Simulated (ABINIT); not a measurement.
# GaP (P6_3mc) in ABINIT: further runs, part 2 of 2

ABINIT 10.8.3 (patched build). The steps go on from the part before.

## (4) Band structure, r2SCAN

The input, run.abi:

```
# Datasets: ground state, then fixed potential
ndtset 2

# Pseudopotentials
pp_dirpath "./"
pseudos "Ga.GGA_PBE-JTH.xml, P.GGA_PBE-JTH.xml"

# Structure
acell 3*1.0
rprim
     7.2597965397     0.0000000000     0.0000000000
    -3.6298982698     6.2871682298     0.0000000000
     0.0000000000     0.0000000000    11.9675084254
ntypat 2
znucl 31 15
natom 4
typat 1 1 2 2
xred
     0.3333333333     0.6666666667     0.0000544900
     0.6666666667     0.3333333333     0.5000544900
     0.3333333333     0.6666666667     0.3739455100
     0.6666666667     0.3333333333     0.8739455100

# Plane-wave basis
ecut 653.073270 eV
pawecutdg 46.0

# Exchange and correlation
ixc -497498
usekden 1
pawxcdev 0

# Bands and occupations
occopt 3
tsmear 0.00183747

# SCF cycle
nstep 100

# Output
iomode 3
prtwf 0
prteig 0
prtebands 0
prtden1 1
prtkden1 1
prtvha1 1
prtvclmb1 1
prtpot1 1

# Dataset 1
kptopt1 1
ngkpt1 8 8 4
nshiftk1 1
shiftk1 0.0 0.0 0.0
nband1 22
tolvrs1 1.0e-7

# Dataset 2: bands along G-M-K-G-A-L-H-A
iscf2 -2
getden2 1
getkden2 1
nband2 28
nbdbuf2 4
tolwfr2 1.0e-11
kptopt2 -7
ndivsm2 6
prteig2 1
prtvol2 -3
kptbounds2
     0.0000000000     0.0000000000     0.0000000000
     0.5000000000     0.0000000000     0.0000000000
     0.3333333333     0.3333333333     0.0000000000
     0.0000000000     0.0000000000     0.0000000000
     0.0000000000     0.0000000000     0.5000000000
     0.5000000000     0.0000000000     0.5000000000
     0.3333333333     0.3333333333     0.5000000000
     0.0000000000     0.0000000000     0.5000000000
```

Potentials or basis: JTH PAW PBE v2.0.

On the command line:

```bash
$ abinit run.abi > log 2>&1
```

run.abo:

```text
.Version 10.8.3 of ABINIT
 DATASET    1 : space group P6_3 m c (#186); Bravais hP (primitive hexag.)
================================================================================
 Values of the parameters that define the memory need for DATASET  1.
     intxc =       0    ionmov =       0      iscf =      17    lmnmax =      18
     lnmax =       6     mgfft =      54  mpssoang =       3    mqgrid =    3654
     natom =       4  nloc_mem =       2    nspden =       1   nspinor =       1
    nsppol =       1      nsym =      12    n1xccc =       1    ntypat =       2
    occopt =       3   xclevel =       2
       mpw =        3090          nfft =       69984          nkpt =          30
 PAW method is used; the additional fine FFT grid is defined by:
   mgfftf=        75    nfftf =    172800
================================================================================
================================================================================

 DATASET    2 : space group P6_3 m c (#186); Bravais hP (primitive hexag.)
================================================================================
 Values of the parameters that define the memory need for DATASET  2.
     intxc =       0    ionmov =       0      iscf =      -2    lmnmax =      18
     lnmax =       6     mgfft =      54  mpssoang =       3    mqgrid =    3654
     natom =       4  nloc_mem =       2    nspden =       1   nspinor =       1
    nsppol =       1      nsym =      12    n1xccc =       1    ntypat =       2
    occopt =       3   xclevel =       2
       mpw =        3114          nfft =       69984          nkpt =          69
 PAW method is used; the additional fine FFT grid is defined by:
   mgfftf=        75    nfftf =    172800
================================================================================
================================================================================

--------------------------------------------------------------------------------
------------- Echo of variables that govern the present computation ------------
[... 1094 lines left out ...]
   0.40257    0.49306    0.49306    0.51381
 kpt#   2, nband= 28, wtk=  1.00000, kpt=  0.0455  0.0000  0.0000 (reduced coord)
  -0.37193   -0.36834   -0.36824   -0.36814   -0.36752   -0.36752   -0.36445   -0.36443
  -0.36370   -0.36367   -0.29671   -0.21787   -0.07028    0.12954    0.13561    0.17609
   0.17795    0.18407    0.25661    0.27790    0.32905    0.33256    0.34820    0.40197
   0.40590    0.48501    0.49116    0.52080
 kpt#   3, nband= 28, wtk=  1.00000, kpt=  0.0909  0.0000  0.0000 (reduced coord)
  -0.37200   -0.36854   -0.36824   -0.36806   -0.36743   -0.36742   -0.36449   -0.36443
  -0.36375   -0.36364   -0.29390   -0.21563   -0.06872    0.11074    0.13064    0.15713
   0.17407    0.18080    0.27113    0.28871    0.32785    0.33858    0.35529    0.40203
   0.41552    0.46801    0.48695    0.52461
 kpt#   4, nband= 28, wtk=  1.00000, kpt=  0.1364  0.0000  0.0000 (reduced coord)
  -0.37212   -0.36894   -0.36813   -0.36794   -0.36728   -0.36727   -0.36454   -0.36441
[... 314 lines left out ...]
  -0.37043   -0.37043   -0.36779   -0.36779   -0.36776   -0.36776   -0.36410   -0.36410
  -0.36401   -0.36401   -0.26456   -0.26455    0.03306    0.03307    0.13723    0.13723
   0.15208    0.15208    0.29778    0.29779    0.35221    0.35221    0.37221    0.37221
   0.43233    0.43234    0.55062    0.55164
 kpt#  68, nband= 28, wtk=  1.00000, kpt=  0.0256  0.0256  0.5000 (reduced coord)
  -0.37030   -0.37029   -0.36786   -0.36786   -0.36786   -0.36786   -0.36404   -0.36404
  -0.36402   -0.36402   -0.26703   -0.26703    0.03379    0.03380    0.15200    0.15200
   0.15668    0.15668    0.28478    0.28479    0.35762    0.35762    0.36296    0.36296
   0.43461    0.43462    0.55275    0.55276
 kpt#  69, nband= 28, wtk=  1.00000, kpt=  0.0000  0.0000  0.5000 (reduced coord)
  -0.37025   -0.37025   -0.36789   -0.36789   -0.36789   -0.36789   -0.36403   -0.36403
  -0.36402   -0.36402   -0.26786   -0.26786    0.03394    0.03394    0.15822    0.15822
   0.15822    0.15822    0.27893    0.27894    0.36003    0.36003    0.36003    0.36003
   0.43481    0.43481    0.55562    0.55568

== END DATASET(S) ==============================================================
================================================================================

 -outvars: echo values of variables after computation  --------
            acell      1.0000000000E+00  1.0000000000E+00  1.0000000000E+00 Bohr
           etotal1    -1.5362472730E+02
            fcart1    -2.9671853292E-27 -5.1393157455E-27  5.6391255624E-07
                      -5.9343706583E-28  4.4540736461E-27  5.6391255624E-07
                       1.7803111975E-27  3.4262104968E-28 -5.6391255624E-07
                       1.7803111975E-27  3.4262104968E-28 -5.6391255624E-07
            rprim      7.2597965397E+00  0.0000000000E+00  0.0000000000E+00
                      -3.6298982698E+00  6.2871682298E+00  0.0000000000E+00
                       0.0000000000E+00  0.0000000000E+00  1.1967508425E+01
           strten1     7.7300095709E-06  7.7300093611E-06  5.8660415445E-06
                       0.0000000000E+00  0.0000000000E+00 -4.6236773481E-14
           xangst      1.7638700721E-11  2.2180174307E+00  3.4508150422E-04
                       1.9208594410E+00  1.1090087154E+00  3.1668114444E+00
                       1.7638700721E-11  2.2180174307E+00  2.3681717579E+00
                       1.9208594410E+00  1.1090087154E+00  5.5346381208E+00
             xred      3.3333333333E-01  6.6666666667E-01  5.4490000000E-05
                       6.6666666667E-01  3.3333333333E-01  5.0005449000E-01
                       3.3333333333E-01  6.6666666667E-01  3.7394551000E-01
                       6.6666666667E-01  3.3333333333E-01  8.7394551000E-01
 Calculation completed.
```

What came out:

* Free energy: -4180.3418 eV
* Pressure: -0.2 GPa
* Band gap on the k mesh: 1.75 eV, direct
* Band gap along the path: 1.75 eV, direct
* Valence electrons inside the program's atomic spheres: Ga 11.08, 11.07; P 1.57

Levels at the corners of the path, in eV from the valence-band top:
| point | band 15 | band 16 | band 17 | band 18 | band 19 | band 20 | band 21 | band 22 |
| --- | --- | --- | --- | --- | --- | --- | --- | --- |
| Γ | -1.30 | -0.19 | 0.00 | 0.00 | 1.75 | 2.38 | 3.95 | 3.95 |
| M | -4.35 | -2.87 | -2.54 | -1.26 | 1.80 | 3.28 | 4.10 | 4.98 |
| K | -4.85 | -3.23 | -3.23 | -2.98 | 2.45 | 5.45 | 5.45 | 7.23 |
| Γ | -1.30 | -0.19 | 0.00 | 0.00 | 1.75 | 2.38 | 3.95 | 3.95 |
| A | -0.73 | -0.73 | -0.73 | -0.73 | 2.55 | 2.55 | 4.76 | 4.76 |
| L | -2.26 | -2.26 | -2.20 | -2.20 | 2.00 | 2.00 | 3.37 | 3.37 |
| H | -4.10 | -4.10 | -1.83 | -1.83 | 2.84 | 2.84 | 5.16 | 5.16 |
| A | -0.73 | -0.73 | -0.73 | -0.73 | 2.55 | 2.55 | 4.76 | 4.76 |

Caveat: totals of a meta-GGA on PAW files have another zero than those of a GGA; the PAW data sets were made with another functional, which shifts forces and pressure a little. r2SCAN opens gaps a little over a GGA but as a rule still falls short of measured ones.
